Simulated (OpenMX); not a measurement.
# LuSb (Fm-3m) in OpenMX: reference runs

Reference runs on LuSb: the cell as given and a disturbed copy, and energy against volume gives the equilibrium volume and stiffness.

All numbers are computed with OpenMX 3.8.5; they aren't measurements. Logs are shortened: lines on timing, memory, paths and dates and some standing lists are left out, and cuts for length are marked.

## 1. Starting point

The structure is cubic, space group Fm-3m (No. 225). The conventional cell has a = 6.079 Å, b = 6.079 Å, c = 6.079 Å, α = 90.00°, β = 90.00°, γ = 90.00°. Lu (site symmetry m-3m) is surrounded by 6 Sb at 3.04 Å. Sb (site symmetry m-3m) has 6 Lu at 3.04 Å as nearest neighbours.

The cell is a database's computed one.

## 2. Single point, PBE

Contents of LuSb.dat:

```
System.CurrrentDirectory             ./
System.Name                          LuSb
DATA.PATH                            ./DFT_DATA13
level.of.stdout                      1
level.of.fileout                     1
Species.Number                       2
<Definition.of.Atomic.Species
  Lu  Lu8.0-s3p2d2f1         Lu_PBE13
  Sb  Sb7.0-s3p2d2           Sb_PBE13
Definition.of.Atomic.Species>

Atoms.Number                         2
Atoms.SpeciesAndCoordinates.Unit     FRAC
<Atoms.SpeciesAndCoordinates
    1  Lu    0.0000000000    0.0000000000    0.0000000000   5.500  5.500
    2  Sb    0.5000000000    0.5000000000    0.5000000000   7.500  7.500
Atoms.SpeciesAndCoordinates>

Atoms.UnitVectors.Unit               Ang
<Atoms.UnitVectors
     0.0000000000    3.0393308489    3.0393308489
     3.0393308489    0.0000000000    3.0393308489
     3.0393308489    3.0393308489    0.0000000000
Atoms.UnitVectors>

scf.XcType                           GGA-PBE
scf.SpinPolarization                 off
scf.ElectronicTemperature            580.226
scf.energycutoff                     500.0
scf.maxIter                          100
scf.EigenvalueSolver                 band
scf.Kgrid                            9 9 9
scf.Mixing.Type                      rmm-diisk
scf.Init.Mixing.Weight               0.05
scf.Min.Mixing.Weight                0.001
scf.Max.Mixing.Weight                0.3
scf.Mixing.History                   25
scf.Mixing.StartPulay                8
scf.criterion                        1.0e-8
scf.stress.tensor                    on
MD.Type                              nomd
```

Potentials or basis: OpenMX 2013 PBE set, Lu8.0-s3p2d2f1, Sb7.0-s3p2d2, grid cutoff 500 Ry.

The run is started by

```console
$ openmx LuSb.dat -nt 1 > LuSb.std
```

LuSb.out:

```text
Required cutoff energy (Ryd) for 3D-grids = 500.0000
      Used cutoff energy (Ryd) for 3D-grids = 516.9992, 516.9992, 516.9992
  Num. of grids of a-, b-, and c-axes = 48, 48, 48

  Num.Grid1.    48
  Num.Grid2.    48
  Num.Grid3.    48

  Cell_Volume =    378.931263018439 (Bohr^3)
  GridVol     =      0.003426389459 (Bohr^3)
  Cell vectors (bohr) of the grid cell (gtv)
    gtv_a =  0.000000000000,  0.119656301939,  0.119656301939
    gtv_b =  0.119656301939,  0.000000000000,  0.119656301939
    gtv_c =  0.119656301939,  0.119656301939,  0.000000000000
    |gtv_a| =  0.169219565025
    |gtv_b| =  0.169219565025
    |gtv_c| =  0.169219565025

***********************************************************

***********************************************************
                  SCF history at MD= 1
***********************************************************

   SCF=   1  NormRD=  1.000000000000  Uele= -25.970933954181
   SCF=   2  NormRD=  0.610409242553  Uele= -25.974012417605
   SCF=   3  NormRD=  0.544736837788  Uele= -25.981346539681
   SCF=   4  NormRD=  0.334485714764  Uele= -26.011435792499
   SCF=   5  NormRD=  0.219702123749  Uele= -26.045588442460
   SCF=   6  NormRD=  0.149401758493  Uele= -26.072037184355
   SCF=   7  NormRD=  0.103372003120  Uele= -26.090085977531
   SCF=   8  NormRD=  0.072221435252  Uele= -26.101678799517
   SCF=   9  NormRD=  0.005008540286  Uele= -26.122129265292
   SCF=  10  NormRD=  0.002203933839  Uele= -26.118614777057
   SCF=  11  NormRD=  0.000111380576  Uele= -26.119446079865
   SCF=  12  NormRD=  0.000009889633  Uele= -26.119423336932
   SCF=  13  NormRD=  0.000000192455  Uele= -26.119420890149
   SCF=  14  NormRD=  0.000000025625  Uele= -26.119421022739
   SCF=  15  NormRD=  0.000000002989  Uele= -26.119421002775
   SCF=  16  NormRD=  0.000000000295  Uele= -26.119421000410

***********************************************************
        Total energy (Hartree) at MD = 1
***********************************************************

  Uele.        -26.119421000410

  Ukin.         69.755323453027
  UH0.       -1162.762243286683
  UH1.           0.008358151228
  Una.         -59.137390572803
  Unl.         -14.813231311110
  Uxc0.        -14.432016723057
  Uxc1.        -14.432016723057
  Ucore.      1062.556932182996
  Uhub.          0.000000000000
  Ucs.           0.000000000000
  Uzs.           0.000000000000
  Uzo.           0.000000000000
  Uef.           0.000000000000
  UvdW           0.000000000000
  Utot.       -133.256284829459

  Note:
[... 19 lines left out ...]
  (see also PRB 72, 045121(2005) for the energy contributions)

  Chemical potential (Hartree)      -0.173043518443

***********************************************************
           Eigenvalues (Hartree) of SCF KS-eq.
***********************************************************

   Chemical Potential (Hatree) =  -0.17304351844324
   Number of States            =  26.00000000000002
   Eigenvalues
              Up-spin           Down-spin

   kloop=0
   k1=  -0.44444 k2=  -0.44445 k3=  -0.44444

    1   -2.25285148800576  -2.25285148800576
    2   -1.20722799281102  -1.20722799281102
    3   -1.20722798258878  -1.20722798258878
    4   -1.20435602664432  -1.20435602664432
    5   -1.20367005547274  -1.20367005547274
    6   -1.20367004631833  -1.20367004631833
[... 12 lines left out ...]
   19    0.05084953169933   0.05084953169933
   20    0.11832001595104   0.11832001595104
   [... 25 higher levels ...]

   kloop=1
   k1=  -0.44444 k2=  -0.44445 k3=  -0.33333

    1   -2.25283812507766  -2.25283812507766
    2   -1.20706484471710  -1.20706484471710
    3   -1.20664046477125  -1.20664046477125
    4   -1.20417915919536  -1.20417915919536
    5   -1.20357697361101  -1.20357697361101
    6   -1.20345896786111  -1.20345896786111
[... 12 lines left out ...]
   19    0.06203027172437   0.06203027172437
   20    0.11055818963854   0.11055818963854
   [... 25 higher levels ...]

   [... 362 further k-points ...]

   kloop=364
   k1=   0.00000 k2=  -0.00000 k3=   0.00000

    1   -2.25286527825865  -2.25286527825865
    2   -1.20438592169382  -1.20438592169382
    3   -1.20438590945097  -1.20438590945097
    4   -1.20288443853159  -1.20288443853159
    5   -1.20243747064953  -1.20243747064953
    6   -1.20243746330230  -1.20243746330230
[... 12 lines left out ...]
   19   -0.03593763560711  -0.03593763560711
   20    0.08569128479132   0.08569128479132
   [... 25 higher levels ...]

***********************************************************
                   Mulliken populations
***********************************************************

  Total spin moment (muB)   0.000000000

                    Up spin      Down spin     Sum           Diff
      1   Lu      5.534753238  5.534753238  11.069506475   0.000000000
      2   Sb      7.465246762  7.465246762  14.930493525   0.000000000

 Sum of MulP: up   =    13.00000 down          =    13.00000
              total=    26.00000 ideal(neutral)=    26.00000

  Decomposed Mulliken populations

    1   Lu          Up spin      Down spin     Sum           Diff
            multiple
  s           0    1.000270726  1.000270726   2.000541451   0.000000000
   sum over m      1.000270726  1.000270726   2.000541451   0.000000000
  s           1    0.326094470  0.326094470   0.652188940   0.000000000
   sum over m      0.326094470  0.326094470   0.652188940   0.000000000
  s           2   -0.024773348 -0.024773348  -0.049546696   0.000000000
   sum over m     -0.024773348 -0.024773348  -0.049546696   0.000000000
   sum over m+mul  1.301591848  1.301591848   2.603183696   0.000000000
  px          0    0.978582440  0.978582440   1.957164881   0.000000000
  py          0    0.978582452  0.978582452   1.957164904   0.000000000
  pz          0    0.978582508  0.978582508   1.957165015   0.000000000
   sum over m      2.935747400  2.935747400   5.871494800   0.000000000
  px          1    0.126965515  0.126965515   0.253931029   0.000000000
  py          1    0.126965301  0.126965301   0.253930603   0.000000000
  pz          1    0.126965241  0.126965241   0.253930482   0.000000000
   sum over m      0.380896057  0.380896057   0.761792113   0.000000000
   sum over m+mul  3.316643457  3.316643457   6.633286914   0.000000000
  d3z^2-r^2   0    0.259039787  0.259039787   0.518079574   0.000000000
  dx^2-y^2    0    0.259039834  0.259039834   0.518079668   0.000000000
  dxy         0    0.110827725  0.110827725   0.221655449   0.000000000
  dxz         0    0.110827854  0.110827854   0.221655709   0.000000000
  dyz         0    0.110828055  0.110828055   0.221656109   0.000000000
   sum over m      0.850563255  0.850563255   1.701126509   0.000000000
  d3z^2-r^2   1   -0.015380194 -0.015380194  -0.030760387   0.000000000
  dx^2-y^2    1   -0.015380313 -0.015380313  -0.030760626   0.000000000
  dxy         1   -0.001566199 -0.001566199  -0.003132399   0.000000000
  dxz         1   -0.001566203 -0.001566203  -0.003132407   0.000000000
  dyz         1   -0.001566202 -0.001566202  -0.003132403   0.000000000
   sum over m     -0.035459111 -0.035459111  -0.070918221   0.000000000
   sum over m+mul  0.815104144  0.815104144   1.630208288   0.000000000
  f5z^2-3r^2  0    0.013004133  0.013004133   0.026008266   0.000000000
  f5xz^2-xr^2 0    0.018125236  0.018125236   0.036250472   0.000000000
  f5yz^2-yr^2 0    0.018125325  0.018125325   0.036250650   0.000000000
  fzx^2-zy^2  0    0.021197988  0.021197988   0.042395975   0.000000000
  fxyz        0   -0.001192710 -0.001192710  -0.002385421   0.000000000
  fx^3-3*xy^2 0    0.016076911  0.016076911   0.032153823   0.000000000
  f3yx^2-y^3  0    0.016076907  0.016076907   0.032153813   0.000000000
   sum over m      0.101413789  0.101413789   0.202827578   0.000000000
   sum over m+mul  0.101413789  0.101413789   0.202827578   0.000000000

    2   Sb          Up spin      Down spin     Sum           Diff
            multiple
  s           0    0.857922292  0.857922292   1.715844584   0.000000000
   sum over m      0.857922292  0.857922292   1.715844584   0.000000000
  s           1    0.013321770  0.013321770   0.026643540   0.000000000
   sum over m      0.013321770  0.013321770   0.026643540   0.000000000
  s           2   -0.002376855 -0.002376855  -0.004753711   0.000000000
   sum over m     -0.002376855 -0.002376855  -0.004753711   0.000000000
   sum over m+mul  0.868867206  0.868867206   1.737734413   0.000000000
  px          0    0.479243531  0.479243531   0.958487061   0.000000000
  py          0    0.479243460  0.479243460   0.958486920   0.000000000
  pz          0    0.479243438  0.479243438   0.958486876   0.000000000
   sum over m      1.437730429  1.437730429   2.875460857   0.000000000
  px          1    0.003611435  0.003611435   0.007222871   0.000000000
  py          1    0.003611505  0.003611505   0.007223010   0.000000000
  pz          1    0.003611507  0.003611507   0.007223015   0.000000000
   sum over m      0.010834447  0.010834447   0.021668895   0.000000000
   sum over m+mul  1.448564876  1.448564876   2.897129752   0.000000000
  d3z^2-r^2   0    0.999580740  0.999580740   1.999161481   0.000000000
  dx^2-y^2    0    0.999580739  0.999580739   1.999161478   0.000000000
  dxy         0    0.999914464  0.999914464   1.999828929   0.000000000
  dxz         0    0.999914460  0.999914460   1.999828919   0.000000000
  dyz         0    0.999914459  0.999914459   1.999828918   0.000000000
   sum over m      4.998904863  4.998904863   9.997809726   0.000000000
  d3z^2-r^2   1    0.023678982  0.023678982   0.047357964   0.000000000
  dx^2-y^2    1    0.023679169  0.023679169   0.047358339   0.000000000
  dxy         1    0.033850516  0.033850516   0.067701032   0.000000000
  dxz         1    0.033850532  0.033850532   0.067701063   0.000000000
  dyz         1    0.033850619  0.033850619   0.067701237   0.000000000
   sum over m      0.148909817  0.148909817   0.297819635   0.000000000
   sum over m+mul  5.147814680  5.147814680  10.295629360   0.000000000

***********************************************************
       xyz-coordinates (Ang) and forces (Hartree/Bohr)
***********************************************************

<coordinates.forces
  2
    1    Lu     0.00000   0.00000   0.00000  -0.000000000033 -0.000000000000  0.000000000000
    2    Sb     3.03933   3.03933   3.03933   0.000000000033  0.000000000000 -0.000000000000
coordinates.forces>

***********************************************************
       Fractional coordinates of the final structure
***********************************************************

     1     Lu     0.00000000000000   0.00000000000000   0.00000000000000
     2     Sb     0.50000000000000   0.50000000000000   0.50000000000000
```

It took 1.7 min on 1 thread of AMD EPYC 9R45 (Zen 5), shared host; peak memory 1.2 GiB.

Results:

```yaml
Free_energy: -3626.0914 eV
Pressure: 1.8 GPa
Band_gap_on_the_k_mesh: none (metal or under the smearing width)
```

Caveat: the basis of atomic orbitals isn't converged, which shifts pressures, moduli and gaps. Spin-orbit coupling is left out, which matters for the levels of Lu, Sb.

(Continued in part 2 of 2.)
